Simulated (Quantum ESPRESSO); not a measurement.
**Ge under changes of volume**

One of the cells (39.048 Å³/atom); the others are scaled copies at fixed shape and fractional positions:

```
Ge
1.0
     4.05040    0.00000    0.00000
    -2.02520    3.50775    0.00000
     0.00000    0.00000   10.99336
Ge
4
Direct
  0.66667 0.33333 0.41485
  0.33333 0.66667 0.91485
  0.00000 0.00000 0.47745
  0.00000 0.00000 0.97745
```

This isn't the form of Ge at room conditions, which is diamond.

```yaml
Program: Quantum ESPRESSO 7.5
Functional: LDA
Potentials_or_basis: GBRV 1.5 LDA
Cutoff: 612 eV
Density_cutoff: 4898 eV
k_mesh: 8 × 8 × 3
Occupations: fermi-dirac, width 0.05 eV
Spin: no spin polarisation
```

```csv
volume (Å³/atom),energy over the lowest point (meV/atom),pressure (GPa),gap on the mesh (eV),largest force (eV/Å)
36.705,0.00,-0.9,0.70,0.117
37.486,5.62,-1.6,0.69,0.175
38.267,14.17,-2.1,0.67,0.225
39.048,25.30,-2.6,0.55,0.271
39.829,38.73,-3.1,0.44,0.314
40.610,54.16,-3.4,0.34,0.354
41.391,?,?,?,?
```

What does the run at 41.391 Å³/atom give?

Energy over the lowest point 71.35 meV/atom; pressure -3.8 GPa; gap on the mesh 0.25 eV; largest force 0.393 eV/Å.

Worked out: A Birch-Murnaghan fit of order 3 (a polynomial in V^(-2/3)) to the other rows has its minimum at 35.82 Å³/atom, just outside them, with B0 = V·E''(V) = 36 GPa and B' = 4.7 at fixed shape and positions, which overstates the stiffness. It gives 71.37 meV/atom at 41.391 Å³/atom, against the run's 71.35, and -dE/dV = -3.7 GPa, against -3.8. A parabola through the other rows of the gap, of slope -8.99 eV per unit of ln V there, extrapolates to 0.17 eV, against the run's 0.25.

Energies are extrapolated to zero smearing.

Caveats: an odd mesh through Γ misses points on the zone boundary, where band edges often lie. Spin-orbit coupling on Ge is left out.

Time and hardware: 7 timed runs behind this (LDA single point; inputs of 4 atoms) took 40 to 47 s of wall time each (median 45 s), on 2 MPI ranks of Arm Neoverse V1. Launch command: `OMP_NUM_THREADS=1 mpirun -n 2 pw.x -nk 2 -in pw.in > pw.out`. The hosts were shared with other jobs, which can slow a run.
